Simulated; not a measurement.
## Settings and field gradients in WO3

Cell: a Materials Project structure (computed, not necessarily an observed phase), taken as it stands.

```cif
data_WO3
_symmetry_space_group_name_H-M 'P2_1/c'
_symmetry_Int_Tables_number 14
_cell_length_a 3.9435
_cell_length_b 7.7811
_cell_length_c 7.5394
_cell_angle_alpha 90.000
_cell_angle_beta 90.101
_cell_angle_gamma 90.000
loop_
_atom_site_label
_atom_site_type_symbol
_atom_site_symmetry_multiplicity
_atom_site_Wyckoff_symbol
_atom_site_fract_x
_atom_site_fract_y
_atom_site_fract_z
W W 4 e 0.9460 0.2842 0.2548
O5 O 4 e 0.9989 0.9866 0.7507
O7 O 4 e 0.0012 0.7496 0.4984
O8 O 4 e 0.5063 0.7301 0.7493
```

One atom of each set is listed.

Reference run. Level of theory: DFT, PBE, plane waves and PAW, scalar-relativistic, 420 eV cutoff, Γ-centred 6×3×3 k-points, Fermi–Dirac smearing 0.02 eV.

It gives V_zz (10²¹ V/m²) W 13.94 (η 0.74), O7 6.00 (η 0.04), among others. Each of these runs changes the input as listed (caps on SCF iterations aside):

A. scf.mixing.preconditioner: not typed → kerker
B. hamiltonian.xc: pbe → pbesol; magnetization: not typed → {spin_polarized: true}; hamiltonian.hubbard: not typed → {sites: [{species: W, l: d, u_eff: 5.0}], double_counting: fll}

Problem. How does each run end, and how far do the gradients move?

Solution. 

```tsv
run	W V_zz (η)	O7 V_zz (η)	largest change of a gradient tensor, all atoms	note
A	13.94 (0.74)	6.00 (0.04)	0.00	converged
B	14.45 (0.61)	6.24 (0.03)	1.10	converged; another functional
```

Run B moves them most, on W (V_zz from 13.94 to 14.45); against its own size the tensor moves most on O8 among sites above 0.3 (by 0.62, V_zz from 2.81 to 3.42).

Run B changes hamiltonian.xc, magnetization, hamiltonian.hubbard together, so the table can't tell their shares apart.

On the reference run: The largest force is 0.4 eV/Å, so the atoms aren't at the calculated equilibrium and relaxing them would move these values. Without spin–orbit coupling the gradients at and beside W can be off by some per cent, at some sites by more.

Run times: 3 timed runs behind this (inputs of 16 atoms) needed 30 to 56 s of wall time each, on one thread of Arm Neoverse V2. Launch command: `dft run input.yaml --threads 1 --pin off --max-ram 3072MiB --backend cpu --events-out ev --progress --plain --runs-dir out`. The hosts were shared, and the program was a development build.
